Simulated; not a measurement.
# ScBi: thermal expansion, part 2 of 2

Aim: thermal expansion in the quasi-harmonic approximation. Runs: cell and atoms relaxed (PAW); reference run (PAW).

DFT PBEsol. The steps go on from the part before.

## (3) Reference run, PAW

File input.yaml:

```yaml
crystal:
  lattice:
    - [0.0, 2.97003453957, 2.97003453957]
    - [2.97003453957, 0.0, 2.97003453957]
    - [2.97003453957, 2.97003453957, 0.0]
  atoms:
    - { symbol: Sc, position: [0.5, 0.5, 0.5] }
    - { symbol: Bi, position: [0.0, 0.0, 0.0] }
kpoints:
  mp_grid: { grid: [8, 8, 8] }
scf:
  occupations: { method: fermi_dirac, width: 0.1 }
hamiltonian:
  xc: pbesol
  pseudopotentials: { kind: paw }
phonons:
  qmesh: [4, 4, 4]
  thermal_expansion: {}
  temperatures: { t_min: 0, t_max: 600, t_step: 50 }
```

Launch:

```sh
> dft run input.yaml --threads 2 --pin off --max-ram 6144MiB --backend cpu --events-out ev --progress --plain --runs-dir out
```

Output:

```text
The last accepted step is kept in <dir> (removed where the run ends without a failure and the disk answers)
Engine: dft
Pseudopotentials: kind: paw
Pseudopotential: Sc, paw, valence charge 11, recommended cutoff 420 eV (normal), Sc.paw
Pseudopotential: Bi, paw, valence charge 15, recommended cutoff 420 eV (normal), Bi.paw
Functional definition: PBEsol
  exchange = pbesol_x
  correlation = pbesol_c
Crystal: 2 atoms, lattice volume = 52.398 Å³
Basis set: ecut = 487.2 eV, 1243 PW (Γ), exchange–correlation on 64×64×64 points (8 copies of the dense FFT grid, shifted against one another)
Bands: 17, of which v1, the nominal top of the filled ones, is band 13 counted from 1 (12 counted from 0)
Symmetry: 48 space group operations
Space group: Fm-3m (ITA 225), of the structure as read, at distance tolerance 3.7e-5 Å
k-points: 29 of 512
Non-local potential: Sc, projectors of the file, l = 0: 3, l = 1: 2, l = 2: 3, l = 3: 1
Non-local potential: Bi, projectors of the file, l = 0: 2, l = 1: 2, l = 2: 2, l = 3: 2
PAW form: soft (Blöchl's): semilocal exchange-correlation on the pseudo side does not see the compensation charge
PAW frozen core: Sc, regenerated for the run's functional, and the local potential with it (the file was generated under x = pbe(κ = 0.804, μ = 0.2195149727645171), c = pbe(β = 0.06672455060314922))
PAW frozen core: Bi, regenerated for the run's functional, and the local potential with it (the file was generated under x = pbe(κ = 0.804, μ = 0.2195149727645171), c = pbe(β = 0.06672455060314922))
PAW one-centre angular grid: Sc, 590 points (default); XC on 64 Gauss nodes
PAW one-centre angular grid: Bi, 590 points (default); XC on 64 Gauss nodes
Initial density: superposition of atomic densities (neutral atoms: chi_scale 0, normalization atom), corrected by the library's trained network
Initial wavefunctions: pseudopotential atomic-orbital guess
Functional: x = pbesol(κ = 0.804, μ = 0.12345679012345678), c = pbesol(β = 0.046)
SCF iter   1: F=—  HF=-14354.855711 eV  |F-HF|=—  |Δ(HF+E_count)|=         —  Δρ=5.04e-3  dr2=1.85e-2  ethr=1.77e-3  ⟨swp⟩=4.4  Hψ=2063  notcnv=0
preconditioner: auto → Kerker (q_TF=auto, 2.428 Å⁻¹)  [metal: Δε(μ)=0.035 eV  Ē_g=6.240 eV  σ=0.100 eV  W_gap=0.09  n_scr=14 (ndim 8)  ℏωp=14.5 eV  f_vac=0.000  D(μ)=0.51/eV (n_scr^D=0)]
SCF iter   2: F=—  HF=-14354.851539 eV  |F-HF|=—  |Δ(HF+E_count)|=   4.17e-3  Δρ=1.29e-3  dr2=1.21e-3  ethr=7.11e-5  ⟨swp⟩=2.4  Hψ=1008  notcnv=0
SCF iter   3: F=—  HF=-14354.851342 eV  |F-HF|=—  |Δ(HF+E_count)|=   1.96e-4  Δρ=5.55e-4  dr2=1.91e-4  ethr=4.66e-6  ⟨swp⟩=2.1  Hψ=608  notcnv=0
SCF iter   4: F=—  HF=-14354.851347 eV  |F-HF|=—  |Δ(HF+E_count)|=   4.95e-6  Δρ=1.41e-4  dr2=1.89e-5  ethr=7.34e-7  ⟨swp⟩=2.1  Hψ=585  notcnv=0
SCF iter   5: F=—  HF=-14354.851328 eV  |F-HF|=—  |Δ(HF+E_count)|=   1.90e-5  Δρ=3.21e-5  dr2=7.18e-7  ethr=7.28e-8  ⟨swp⟩=2.0  Hψ=606  notcnv=0
SCF iter   6: F=—  HF=-14354.851332 eV  |F-HF|=—  |Δ(HF+E_count)|=   3.90e-6  Δρ=1.13e-5  dr2=8.29e-8  ethr=2.76e-9  ⟨swp⟩=2.7  Hψ=737  notcnv=0
SCF iter   7: F=—  HF=-14354.851332 eV  |F-HF|=—  |Δ(HF+E_count)|=   7.84e-9  Δρ=2.79e-6  dr2=3.54e-9  ethr=3.19e-10  ⟨swp⟩=2.2  Hψ=648  notcnv=0
SCF iter   8: F=—  HF=-14354.851332 eV  |F-HF|=—  |Δ(HF+E_count)|=  8.22e-10  Δρ=2.68e-7  dr2=3.70e-11  ethr=1.36e-11  ⟨swp⟩=2.0  Hψ=874  notcnv=0
SCF iter   9: F=-14354.851332 eV  HF=-14354.851332 eV  |F-HF|=0.00e0  |Δ(HF+E_count)|=  4.73e-11  Δρ=3.23e-8  dr2=3.03e-13  ethr=1.00e-12  ⟨swp⟩=6.0  Hψ=2220  notcnv=0
SCF 1 converged in 9 iterations: F = -14354.851332 eV  dr2 = 3.03e-13
relax step   1: F+E_penalty+E_count = -14354.85133199 eV  Δ(F+E_penalty+E_count) = +0.000e0 eV  max|allowed force component| = 3.537e-29 eV/Å  Δτ_max = 0.0000 Å  (9 SCF iters, accepted)
NSCF: frozen V_eff on 29 k-points
the band table was solved once a step of the walk had ended and its energy, with any forces and stress, was formed, with the checks that follow a solve (2595 applications of the Hamiltonian). They found nothing against the state; the energy, forces and stress were not computed again (output.eigenvalues in the input reference)
SCF converged after 9 iterations
Free energy (F): -14354.851332 eV
Harris-Foulkes:  -14354.851332 eV  (|F-HF|=0.00e0)
Internal energy: -14354.835046 eV  (E = F + TS)
E sigma→0 (E₀):  -14354.843189 eV
Entropy (-TS):   -0.016286 eV (-8.143 meV/atom)
Fermi energy:    11.262901 eV
--- Per-component energies (eV) ---
  E_band       = -234.837622
  E_kinetic    = 567.112393
  E_local      = -2252.691536  (includes V_loc(G=0)·N_el)
  E_nonlocal   = 643.165085
  E_hartree    = 742.561541
  E_xc         = -254.170966
  E_vxc        = -273.744540  (∫ρ·V_xc dr)
  E_paw        = -11442.358976  (= ΣΔE_a)
  E_vpaw       = -403.801756  (= ΣTr[D̂ρ^β])
  E_aug_tail   = -0.000343  (compensation charges beyond the density's cutoff)
  E_ewald      = -2358.671019
  E_core_change = 0.218777  (= ΣΔE_core)
  E_smearing   = -0.016286  (= −TS)
  E_closure    = 0.000000  (closes the sum)
  Σ components = -14354.851332   (vs F -14354.851332, Δ=0.00e0)
--- Forces (eV/Å), atoms counted from 1 ---
  atom   1  Sc     0.00000000    -0.00000000    -0.00000000
  atom   2  Bi    -0.00000000     0.00000000     0.00000000
  max |Σ_I F_I| component: 6.39e-29 eV/Å
--- Stress (GPa, compression-positive) ---
       -0.003207       0.000000       0.000000
        0.000000      -0.003207       0.000000
        0.000000       0.000000      -0.003207
  P = ⅓ Tr σ = -0.0032 GPa (-0.032 kbar)
--- Band table (eV; the first three rows and the last of 29) ---
  k-point 0: bands = ["-38.6128", "-17.3304", "-17.3304", "-17.3304", "-10.9203", "-10.9203", "-10.8597", "-10.8597", "-10.8597", "-0.5868", "11.9477", "11.9477", "11.9477", "12.3882", "12.3882", "12.5696", "12.5696"]
  k-point 1: bands = ["-38.6124", "-17.3364", "-17.3327", "-17.3327", "-10.9154", "-10.9154", "-10.8583", "-10.8569", "-10.8569", "-0.4325", "10.6042", "11.2441", "11.2441", "12.1370", "12.1370", "12.4976", "13.7679"]
  k-point 2: bands = ["-38.6116", "-17.3509", "-17.3382", "-17.3382", "-10.9038", "-10.9038", "-10.8547", "-10.8497", "-10.8497", "-0.0124", "8.6343", "10.3447", "10.3447", "12.4069", "12.4069", "12.5862", "15.0350"]
  k-point 28: bands = ["-38.6099", "-17.3526", "-17.3526", "-17.3525", "-10.9188", "-10.8903", "-10.8479", "-10.8479", "-10.8251", "0.9283", "8.2819", "8.2819", "8.8690", "12.8436", "12.8436", "13.1846", "13.2789"]
── thermal expansion: 3 new cells, 3 in all ──
thermal expansion: relaxation of cell 2
thermal expansion: relaxation of cell 3
── thermal expansion: 2 new cells, 5 in all ──
thermal expansion: relaxation of cell 4
thermal expansion: lower-state search of cell 4
thermal expansion: electrons of cell 4
thermal expansion: phonons of cell 4
thermal expansion: relaxation of cell 5
thermal expansion: electrons of cell 1
thermal expansion: electrons of cell 2
thermal expansion: electrons of cell 3
thermal expansion: electrons of cell 5
thermal expansion: phonons of cell 5
── thermal expansion: 5 new cells, 10 in all ──
thermal expansion: relaxation of cell 6
thermal expansion: relaxation of cell 7
thermal expansion: relaxation of cell 8
thermal expansion: relaxation of cell 9
thermal expansion: relaxation of cell 10
thermal expansion: electrons of cell 6
thermal expansion: electrons of cell 7
thermal expansion: electrons of cell 8
thermal expansion: electrons of cell 9
thermal expansion: electrons of cell 10
thermal expansion: phonons of cell 6
thermal expansion: phonons of cell 7
WARN: thermal expansion: bands_taken_in in the phonons of 1 cell: 7
--- Relaxed structure (1 steps of the walk, 1 accepted, 0 SCFs on fresh bases) ---
  F+E_penalty+E_count = -14354.85133199 eV   max|allowed force component| = 3.537e-29 eV/Å
  atoms:
    - { symbol: Sc, position: [0.5, 0.5, 0.5] }
    - { symbol: Bi, position: [0.0, 0.0, 0.0] }
--- Thermal expansion: 10 cells in 3 rounds, 0 GPa ---
  no lower state was reached at cell 4
  without vibrations: a 4.20008, b 4.20008, c 4.20008 Å, V 52.3910 Å³, B 64.47 GPa
  at 0 K: a 4.20573, b 4.20573, c 4.20573 Å, V 52.6029 Å³, B 63.78 GPa
  zero-point expansion: a +0.135, b +0.135, c +0.135, V +0.405 %
      T/K        a/Å        b/Å        c/Å       V/Å³ | expansion of a, b, c, V (1e-6/K)   | that of V in the mean from 25 °C | C_P, C_V (J/mol K of the cell) | B_T, B_S (GPa)
     0.00    4.20573    4.20573    4.20573    52.6029 |    0.00    0.00    0.00    0.00 |   26.66 |     0.000     0.000 |    63.78    63.78
   100.00    4.20743    4.20743    4.20743    52.6668 |    8.71    8.71    8.71   26.12 |   34.04 |    37.241    37.105 |    63.27    63.50
   200.00    4.21188    4.21188    4.21188    52.8340 |   11.70   11.70   11.70   35.11 |   36.60 |    46.620    46.132 |    62.21    62.87
   298.15    4.21694    4.21694    4.21694    53.0245 |   12.62   12.62   12.62   37.87 |       - |    49.171    48.337 |    61.11    62.16
   350.00    4.21973    4.21973    4.21973    53.1300 |   12.92   12.92   12.92   38.76 |   38.37 |    49.903    48.885 |    60.52    61.78
   450.00    4.22529    4.22529    4.22529    53.3401 |   13.38   13.38   13.38   40.13 |   39.20 |    50.895    49.514 |    59.36    61.01
   550.00    4.23103    4.23103    4.23103    53.5578 |   13.77   13.77   13.77   41.31 |   39.94 |    51.651    49.890 |    58.18    60.23
   600.00    4.23396    4.23396    4.23396    53.6693 |   13.96   13.96   13.96   41.88 |   40.29 |    51.991    50.033 |    57.58    59.83
  the static fit leaves 0.001 meV an atom of the energies and, of the stresses, 0.000 GPa of each cell's largest along a strain (root mean squares over the cells), whose Pulay part it has at -0.010 GPa
  vibrations' free energy: its fit passes through its cells
  the electrons' free energy at temperature is in it; its fit leaves 0.0000 meV an atom at the most
  free energies summed between the sampled wave vectors
  estimated error of the fitted expansion in any direction: up to 0.035e-6/K, at 600 K, with few degrees of freedom (an estimate, not a bound: it was exceeded on models of known expansion)
  by sums over the sampled wave vectors an expansion of the volume parts by up to 0.43e-6/K
  by a static energy of one degree less an expansion of the volume parts by up to 0.02e-6/K
  the FFT grids of the static calculations differ: 30 × 30 × 30, 32 × 32 × 32
  bands_taken_in in the phonons of 1 cell: 7
```

It took 54 min on 2 threads of Arm Neoverse V1, shared host; peak memory 1.4 GiB.

| T (K) | volume over static (%) | volume expansion (10⁻⁶/K) | C_P (k_B/atom) | K_T (GPa) | γ |
| --- | --- | --- | --- | --- | --- |
| 50 | 0.41 | 12.2 | 1.29 | 63.7 | 1.15 |
| 100 | 0.51 | 26.1 | 2.24 | 63.3 | 1.41 |
| 150 | 0.66 | 32.2 | 2.63 | 62.8 | 1.48 |
| 200 | 0.83 | 35.1 | 2.80 | 62.2 | 1.51 |
| 250 | 1.01 | 36.8 | 2.90 | 61.7 | 1.52 |
| 298 | 1.20 | 37.9 | 2.96 | 61.1 | 1.53 |
| 300 | 1.20 | 37.9 | 2.96 | 61.1 | 1.53 |
| 350 | 1.40 | 38.8 | 3.00 | 60.5 | 1.54 |
| 400 | 1.60 | 39.5 | 3.03 | 59.9 | 1.54 |
| 450 | 1.80 | 40.1 | 3.06 | 59.4 | 1.55 |
| 500 | 2.00 | 40.7 | 3.08 | 58.8 | 1.55 |
| 550 | 2.21 | 41.3 | 3.11 | 58.2 | 1.55 |
| 600 | 2.43 | 41.9 | 3.13 | 57.6 | 1.56 |

## (4) Summary of results

What follows sums up all 2 parts.

| quantity | value |
| --- | --- |
| volume expansion at 300 K | 37.9 × 10⁻⁶/K |
| K_T at 300 K | 61 GPa |

In words: At 300 K the volume grows by 38 × 10⁻⁶ per kelvin, a third of that along each axis of the cubic cell. Anharmonicity beyond the change of volume is left out, which matters more as T rises. Cautions: frozen-core PAW files fitted under PBE, their cores solved anew for the functional of the run; responses of metals move with mesh and smearing; no spin-orbit coupling on heavy atoms; expansion moves with the q mesh.
